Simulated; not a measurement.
# Ti vacancy in SrTiO3, calculated

Level of theory: PBEsol, collinear spin, scalar-relativistic; plane waves to 420 eV (PAW set soft_2), k-mesh 3×3×3.

The relaxed host crystal (Kohn–Sham gap 1.85 eV):

```
CELL_PARAMETERS angstrom
3.89114 0.00000 0.00000
0.00000 3.89114 0.00000
0.00000 0.00000 3.89114
ATOMIC_POSITIONS crystal
Sr 0.00000 0.00000 0.00000
Ti 0.50000 0.50000 0.50000
O 0.50000 0.00000 0.50000
O 0.50000 0.50000 0.00000
O 0.00000 0.50000 0.50000
```

Supercell of 35 atoms, rows of the matrix [[-1,1,-1],[2,1,0],[0,-2,-1]] times the cell vectors; Ti vacancy at (0.500, 0.500, 0.500) in fractions of the cell above. Atoms are relaxed at the host's cell, from a start shaken by 0.03 Å near the defect. The cell loses 1 of its 7 Ti, so this is a heavily defective crystal.

Question: How does the lattice relax around the defect, and where do the electrons go?

Answer: Distances from the empty Ti site (Å), by shell of the perfect crystal:

| shell | perfect crystal | relaxed, charge 0 |
| --- | --- | --- |
| 6 O | 1.95 | 2.07 (2.06 to 2.10) |

| charge | moment of the cell (μB) | gap of the cell on the mesh (eV) | carriers |
| --- | --- | --- | --- |
| 0 | 4.00 | 0.00 | in a band of the host or near its edge |

On this mesh the host's own supercell has a gap of 1.91 eV.

Question: What do these numbers say about the valence and the carriers?

Answer: At charge 0 a carrier lies in a band of the host or at its edge (levels aligned by the semicore states), so it isn't shown to be bound to the defect (semilocal functionals spread carriers too far and can miss a bound one), and no level is taken from that state. At charge 0 the unpaired electrons sit on atoms with moments (μB): 8 O of 0.25 to 0.34.

No formation energy is given, since the neutral cell holds a carrier in a band.

Relaxed cell at charge 0:

```
SrTiO3 V_Ti charge 0
1.0
    -3.8911    3.8911   -3.8911
     7.7823    3.8911    0.0000
     0.0000   -7.7823   -3.8911
Sr Ti O
7 6 21
Direct
  0.8663 0.4204 0.1522
  0.1422 0.5605 0.8391
  0.5740 0.2858 0.4284
  0.4093 0.6963 0.5630
  0.7338 0.8749 0.2940
  0.0022 0.0130 0.0198
  0.2771 0.1525 0.7047
  0.3602 0.4342 0.1485
  0.7836 0.1379 0.7090
  0.6473 0.5673 0.8601
  0.9278 0.7141 0.5760
  0.2164 0.8585 0.2817
  0.4965 0.0049 0.9969
  0.2154 0.3478 0.2675
  0.5028 0.4999 0.0000
  0.9283 0.2254 0.5906
  0.7975 0.6439 0.7201
  0.0719 0.7863 0.4287
  0.3454 0.9285 0.1370
  0.6409 0.0724 0.8575
  0.3740 0.4633 0.6620
  0.6373 0.5819 0.3628
  0.0716 0.2862 0.9289
  0.9285 0.7190 0.0760
  0.2152 0.8525 0.7811
  0.5064 0.9905 0.4942
  0.7684 0.1093 0.1960
  0.1592 0.0648 0.3742
  0.4417 0.2201 0.0746
  0.8635 0.9336 0.6471
  0.7010 0.3518 0.7821
  0.9830 0.5070 0.4823
  0.2804 0.6388 0.2098
  0.5717 0.7861 0.9288
```

Caveats: semilocal functionals make gaps too small, which shifts levels too; small supercell, so energies and levels can be off by tenths of an eV; one random start near the defect, so other minima are possible.

Removing Ti leaves the six surrounding oxygens without one of their two Ti neighbours, and they move outward from 1.95 to 2.07 Å on average. This is the expected response to losing a highly charged cation: the oxygens repel one another across the empty site and bind more strongly to the Ti that remains on their far side.

Taking out a neutral Ti atom also leaves the oxygen sublattice four electrons short. The moment of 4.00 μB matches four holes of parallel spin, and its location on oxygen identifies them as O 2p holes, as expected when Ti is already in its highest common oxidation state and Sr has a closed shell. Eight oxygens carry sizeable moments, more than the first shell contains, and together these account for only part of the total, so the spin density extends beyond the vacancy's immediate neighbours. Exchange within the narrow O 2p states probably favours the parallel alignment, but without a competing spin arrangement the result doesn't establish a magnetic ground state.

Cost: 5 of the runs behind this took 1.4 s to 12 min of wall time each (median 7.3 s), on 8 threads of Arm Neoverse V2. Of these: PBEsol cell relaxation (5 atoms), 3.1 s; PBEsol single point (35 atoms), 7.3 s; PBEsol phonon run, 17 s; PBEsol relaxation (34 atoms), 12 min. Launch command: `dft run input.yaml --threads 8 --pin off --max-ram 16384MiB --backend cpu --events-out ev --progress --plain --runs-dir out`. The times give a sense of scale, and aren't a controlled comparison. The machines were shared, so the times are rough. The program was a development build.
